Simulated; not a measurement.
# GdB₂ (P6/mmm): the volume from the results

The reference geometry is a structure as deposited in COD; nothing is relaxed.

Functional, mesh and filling: PBE, 12×12×9 k mesh, Fermi–Dirac smearing of 0.03 eV. PAW means the program on its default frozen-core files. Site moments are integrated in spheres about the atoms.

The input and its command:

```yaml
crystal:
  lattice:
    - [3.315, 0.0, 0.0]
    - [-1.6575, 2.8708742135, 0.0]
    - [0.0, 0.0, 3.936]
  atoms:
    - { symbol: Gd, position: [0.0, 0.0, 0.0], spin: 7.0 }
    - { symbol: B, position: [0.3333333333, 0.6666666667, 0.5] }
    - { symbol: B, position: [0.6666666667, 0.3333333333, 0.5] }
magnetization:
  spin_polarized: true
kpoints:
  mp_grid: { grid: [12, 12, 9] }
scf:
  occupations: { method: fermi_dirac, width: 0.03 }
hamiltonian:
  xc: pbe
  pseudopotentials: { kind: paw }
output:
  forces: true
  stress: true
  eigenvalues: true
  populations: true
```

Command: `dft run input.yaml --threads 2 --pin off --max-ram 6144MiB --backend cpu --events-out ev --progress --plain --runs-dir out`

The cell is scaled evenly, and every run starts from the same moments. Some of the runs:

```tsv
V/V₀	cell moment (μB)	largest site moment (μB)	F − F(V₀) (meV/atom)	pressure (GPa)
0.66	6.93	6.68	1154	120.9
0.86	7.20	6.91	125	27.0
1	7.19	6.96	0	-1.2
```

Task: Another run of the series gave cell moment (μB) = 7.23, largest site moment (μB) = 6.96, F − F(V₀) (meV/atom) = 6, pressure (GPa) = 5.2. At which V/V₀ was it made?
A. 0.74
B. 0.96
C. 0.8
D. 1.1
E. 0.92
F. 1.04
G. 1.25

Result: B. V/V₀ = 0.96.

Task: Another run of the series gave cell moment (μB) = 7.16, largest site moment (μB) = 6.97, F − F(V₀) (meV/atom) = 12, pressure (GPa) = -6.4. At which V/V₀ was it made?
A. 0.8
B. 0.74
C. 1.25
D. 1.1
E. 1.04
F. 0.92
G. 0.96

Result: E. V/V₀ = 1.04.

The whole series:

| V/V₀ | cell moment (μB) | largest site moment (μB) | F − F(V₀) (meV/atom) | pressure (GPa) |
| --- | --- | --- | --- | --- |
| 0.66 | 6.93 | 6.68 | 1154 | 120.9 |
| 0.74 | 7.05 | 6.79 | 564 | 71.3 |
| 0.8 | 7.17 | 6.86 | 294 | 45.9 |
| 0.86 | 7.20 | 6.91 | 125 | 27.0 |
| 0.92 | 7.26 | 6.95 | 34 | 12.8 |
| 0.96 | 7.23 | 6.96 | 6 | 5.2 |
| 1 | 7.19 | 6.96 | 0 | -1.2 |
| 1.04 | 7.16 | 6.97 | 12 | -6.4 |
| 1.1 | 7.15 | 6.99 | 57 | -12.7 |
| 1.25 | 7.18 | 7.02 | 271 | -22.6 |

Without U a semilocal functional puts the f levels too near the Fermi level, which can change moments and the order of magnetic states; site and cell moments are spin moments. Under strong compression frozen cores are worth checking against an all-electron run. Spin–orbit coupling is left out although heavy atoms are present. With open f shells a run can end in a state that isn't the lowest. The magnetic state is the one that this cell and start allow. It needn't be the compound's measured order, which may need a larger cell or be absent.

Timing: 10 timed runs behind this (inputs of 3 atoms) took 6.3 to 9.1 s of wall time each (median 7.1 s), on 2 threads of Arm Neoverse V1. The hosts were shared, and the program was a development build.
